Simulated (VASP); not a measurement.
# NbB2 (P6/mmm) in VASP: notebook, part 2 of 2

VASP 6.6.1. Earlier steps stand in the parts before.

## Step 4: Vibrations by finite differences, PBEsol

Input file INCAR:

```
  PREC = Accurate
  ENCUT = 520
  EDIFF = 1E-8
  ISMEAR = 0
  SIGMA = 0.1
  LREAL = F
  LASPH = T
  NELM = 60
  ALGO = Normal
  ISIF = 3
  LWAVE = F
  LCHARG = F
  GGA = PS
  IBRION = 6
  NFREE = 2
  POTIM = 0.015
  NSW = 1
  KPAR = 4
```

Input file KPOINTS:

```
Automatic mesh
0
Gamma
  21 21 18
```

Input file POSCAR:

```
NbB2                                    
1.0
    3.0965743151      0.0000000000      0.0000000000
   -1.5482871575      2.6817120255      0.0000000000
    0.0000000000      0.0000000000      3.2845287437
  Nb              B             
     1     2
Direct
     0.0000000000000000    0.0000000000000000    0.0000000000000000
     0.3333333300000021    0.6666666699999979    0.5000000000000000
     0.6666666699999979    0.3333333300000021    0.5000000000000000
```

Potentials or basis: VASP PAW PBE potentials, release 64 (Nb_sv, B).

Launch:

```console
> cat potpaw_PBE.64/Nb_sv/POTCAR potpaw_PBE.64/B/POTCAR > POTCAR
> mpirun -np 4 vasp_std > vasp.out
```

OUTCAR:

```text
PREC = Accurate
   ENCUT = 520
   EDIFF = 1E-8
   ISMEAR = 0
   LREAL = F
   LASPH = T
   NELM = 60
   ISIF = 3
   GGA = PS
   IBRION = 6
   NFREE = 2
   POTIM = 0.015
   NSW = 1

 ion  position               nearest neighbor table
   1  0.000  0.000  0.000-   2 2.43   3 2.43   2 2.43   3 2.43   3 2.43   3 2.43   2 2.43   2 2.43
                             3 2.43   3 2.43   2 2.43   2 2.43
   2  0.333  0.667  0.500-   3 1.79   3 1.79   3 1.79   1 2.43   1 2.43   1 2.43   1 2.43   1 2.43
                             1 2.43
   3  0.667  0.333  0.500-   2 1.79   2 1.79   2 1.79   1 2.43   1 2.43   1 2.43   1 2.43   1 2.43
                             1 2.43

  LATTYP: Found a hexagonal cell.
 ALAT       =     3.0965743151
 C/A-ratio  =     1.0606975352

  Lattice vectors:

 A1 = (   3.0965743151,   0.0000000000,   0.0000000000)
 A2 = (  -1.5482871575,   2.6817120255,   0.0000000000)
 A3 = (   0.0000000000,   0.0000000000,   3.2845287437)

Analysis of symmetry for initial positions (statically):
=====================================================================
 Subroutine PRICEL returns:
 Original cell was already a primitive cell.

 Routine SETGRP: Setting up the symmetry group for a
 hexagonal supercell.

 Subroutine GETGRP returns: Found 24 space group operations
 (whereof 24 operations were pure point group operations)
 out of a pool of 24 trial point group operations.

The static configuration has the point symmetry D_6h.

Analysis of symmetry for dynamics (positions and initial velocities):
=====================================================================
 Subroutine PRICEL returns:
 Original cell was already a primitive cell.

 Routine SETGRP: Setting up the symmetry group for a
 hexagonal supercell.

 Subroutine GETGRP returns: Found 24 space group operations
 (whereof 24 operations were pure point group operations)
 out of a pool of 24 trial point group operations.

The dynamic configuration has the point symmetry D_6h.

 Subroutine INISYM returns: Found 24 space group operations
 (whereof 24 operations are pure point group operations),
 and found     1 'primitive' translations

----------------------------------------------------------------------------------------

                                     Primitive cell

  volume of cell :      27.2751

  direct lattice vectors                    reciprocal lattice vectors
     3.096574315  0.000000000  0.000000000     0.322937510  0.186448058  0.000000000
    -1.548287157  2.681712025  0.000000000     0.000000000  0.372896117  0.000000000
     0.000000000  0.000000000  3.284528744     0.000000000  0.000000000  0.304457680

  length of vectors
[... 327 lines left out ...]
  ext. energy  EPLUGINS =         0.00000000
  ---------------------------------------------------
  free energy    TOTEN  =       -27.40722215 eV

  energy without entropy =      -27.40240375  energy(sigma->0) =      -27.40481295

 E-fermi :  12.6827     XC(G=0): -13.2425

 val. band max:       12.6809367700   @ k =   0.2381   0.2381   0.0556
 cond. band min:      12.6834739145   @ k =  -0.2381   0.5238   0.0556
 fundamental gap:      0.0025371445
 Fermi energy:        12.6827080934

 k-point     1 :       0.0000    0.0000    0.0000
  band No.  band energies     occupation
      1     -42.9847      2.00000
      2     -19.1969      2.00000
      3     -18.7436      2.00000
      4     -18.7436      2.00000
      5      -1.7100      2.00000
      6       8.2204      2.00000
      7       8.2204      2.00000
      8       8.2872      2.00000
      9       9.5598      2.00000
     10      13.9235      0.00000
     11      13.9235      0.00000
     12      15.9069      0.00000
     13      15.9069      0.00000
[... 354 lines left out ...]
  band No.  band energies     occupation
      1     -42.9383      2.00000
      2     -19.1303      2.00000
      3     -19.1286      2.00000
      4     -18.8517      2.00000
      5      -0.4765      2.00000
      6       6.0092      2.00000
      7       7.8552      2.00000
      8       8.2574      2.00000
      9       9.2326      2.00000
     10      12.9707      0.00005
     11      13.2678      0.00000
     12      14.6449      0.00000
     13      16.0791      0.00000

 [... further k-points ...]

------------------------ aborting loop because EDIFF is reached ----------------------------------------

  FORCE on cell =-STRESS in cart. coord.  units (eV):
  Direction    XX          YY          ZZ          XY          YZ          ZX
  --------------------------------------------------------------------------------------
  -------------------------------------------------------------------------------------
  Total        0.0032353      0.0032353      0.0032060      0.0000000     -0.0000000     -0.0000000
  in kB        0.1900485      0.1900485      0.1883252      0.0000000     -0.0000000     -0.0000000
  external PRESSURE =       0.1894741 kB  Pullay stress =       0.0000000 kB
[... 18 lines left out ...]
  FREE ENERGIE OF THE ION-ELECTRON SYSTEM (eV)
  ---------------------------------------------------
  free  energy   TOTEN  =       -27.4072221513 eV

  energy  without entropy=      -27.4024037548  energy(sigma->0) =      -27.40481295

 INTERNAL STRAIN TENSORS FROM STRAINED CELLS
 ============================================

 INTERNAL STRAIN TENSOR FOR ION    1 for displacements in x,y,z  (eV/Angst):
          X           Y           Z          XY          YZ          ZX
  --------------------------------------------------------------------------------
  x     0.00000     0.00000    -0.00000     0.00000    -0.00000     0.00000
  y     0.00000     0.00000     0.00000     0.00000    -0.00000     0.00000
  z     0.00000     0.00000    -0.00000     0.00000     0.00000     0.00000

 INTERNAL STRAIN TENSORS FROM DISPLACED ATOMS
 ============================================

 INTERNAL STRAIN TENSOR FOR ION    1 for displacements in x,y,z  (eV/Angst):
          X           Y           Z          XY          YZ          ZX
  --------------------------------------------------------------------------------
  x     0.00000     0.00000     0.00000     0.00000     0.00000     0.00000
  y     0.00000     0.00000     0.00000     0.00000     0.00000     0.00000
  z     0.00000     0.00000     0.00000     0.00000     0.00000     0.00000

 INTERNAL STRAIN TENSOR FOR ION    3 for displacements in x,y,z  (eV/Angst):
          X           Y           Z          XY          YZ          ZX
  --------------------------------------------------------------------------------
  x    -0.00000     0.00000     0.00000    -0.78201     0.00000     0.00000
  y    -0.78201     0.78201     0.00000     0.00000     0.00000     0.00000
  z     0.00000     0.00000     0.00000     0.00000    -0.00000    -0.00000

 Eigenvectors and eigenvalues of the dynamical matrix
 ----------------------------------------------------

   1 f  =   24.353045 THz   153.014696 2PiTHz  812.330151 cm-1   100.716057 meV
             X         Y         Z           dx          dy          dz
      0.000000  0.000000  0.000000    -0.000000    0.000000    0.000000
     -0.000000  1.787808  1.642264     0.004513    0.707092    0.000000
      1.548287  0.893904  1.642264    -0.004513   -0.707092   -0.000000
[... 43 lines left out ...]
   9 f/i=    0.002264 THz     0.014225 2PiTHz    0.075516 cm-1     0.009363 meV
             X         Y         Z           dx          dy          dz
      0.000000  0.000000  0.000000     0.434350    0.789107    0.000000
     -0.000000  1.787808  1.642264     0.148098    0.269057    0.000000
      1.548287  0.893904  1.642264     0.148098    0.269057    0.000000

--------------------------------------------------------------------------------------------------------

 ELASTIC MODULI CONTR FROM IONIC RELAXATION (kBar)
 Direction    XX          YY          ZZ          XY          YZ          ZX
 --------------------------------------------------------------------------------
 XX          -2.7386      2.7386      0.0000     -0.0000      0.0000      0.0000
 YY           2.7386     -2.7386     -0.0000     -0.0000     -0.0000     -0.0000
 ZZ           0.0000     -0.0000     -0.0000      0.0000     -0.0000     -0.0000
 XY          -0.0000     -0.0000      0.0000     -2.7386      0.0000      0.0000
 YZ           0.0000     -0.0000     -0.0000      0.0000     -0.0000     -0.0000
 ZX           0.0000     -0.0000     -0.0000      0.0000     -0.0000     -0.0000
 --------------------------------------------------------------------------------

 TOTAL ELASTIC MODULI (kBar)
 Direction    XX          YY          ZZ          XY          YZ          ZX
 --------------------------------------------------------------------------------
 XX        6214.9836   1196.7665   1958.9151      0.0000      0.0000     -0.0000
 YY        1196.7665   6214.9836   1958.9151      0.0000     -0.0000     -0.0000
 ZZ        1958.9151   1958.9151   4656.1870      0.0000     -0.0000     -0.0000
 XY           0.0000      0.0000      0.0000   2509.1086     -0.0000      0.0000
 YZ           0.0000     -0.0000     -0.0000      0.0000   2393.6436      0.0000
 ZX           0.0000      0.0000     -0.0000      0.0000      0.0000   2393.6436
 --------------------------------------------------------------------------------
```

OSZICAR:

```text
N       E                     dE             d eps       ncg     rms          rms(c)
DAV:   1     0.148169461790E+03    0.14817E+03   -0.10156E+04 12512   0.144E+03
DAV:   2    -0.213043355101E+02   -0.16947E+03   -0.16508E+03 14393   0.485E+02
[... 14 lines left out ...]
DAV:   1    -0.274084109261E+02   -0.11888E-02   -0.66237E-01 20176   0.548E+00    0.172E-01
DAV:   2    -0.274075270488E+02    0.88388E-03   -0.79018E-03 28741   0.862E-01    0.845E-02
DAV:   3    -0.274072212032E+02    0.30585E-03   -0.12049E-03 23770   0.258E-01    0.179E-02
DAV:   4    -0.274072220943E+02   -0.89112E-06   -0.97051E-05 27853   0.122E-01    0.693E-03
DAV:   5    -0.274072221016E+02   -0.73037E-08   -0.40173E-06 26232   0.193E-02    0.320E-03
DAV:   6    -0.274072221514E+02   -0.49741E-07   -0.34801E-07 34166   0.552E-03    0.115E-03
DAV:   7    -0.274072221513E+02    0.57071E-10   -0.11255E-08 18051   0.139E-03
  21 F= -.27407222E+02 E0= -.27404813E+02  d E =-.481840E-02
```

Run time: 12 min. Hardware: 4 MPI ranks of Intel Xeon Platinum 8488C (Sapphire Rapids), shared host; peak memory 1.3 GiB.

What came out:

```yaml
Voigt_bulk_modulus: 304 GPa
Highest_phonon_frequency_at_Γ: 812 cm⁻¹
```

Phonon frequencies in cm⁻¹ (negative: imaginary):
| q point | frequencies |
| --- | --- |
| (0.000, 0.000, 0.000) | 0 0 0 434 434 487 560 812 812 |

Elastic tensor in Voigt notation (GPa, in the Cartesian axes of the cell as first typed):
```
621 120 196   0   0   0
120 621 196   0   0   0
196 196 466   0   0   0
  0   0   0 239   0   0
  0   0   0   0 239   0
  0   0   0   0   0 251
```

Clamped-ion elastic tensor (GPa):
```
622 119 196   0   0   0
119 622 196   0   0   0
196 196 466   0   0   0
  0   0   0 239   0   0
  0   0   0   0 239   0
  0   0   0   0   0 251
```

Caveat: the PAW data sets were made with another functional, which shifts forces and pressure a little.
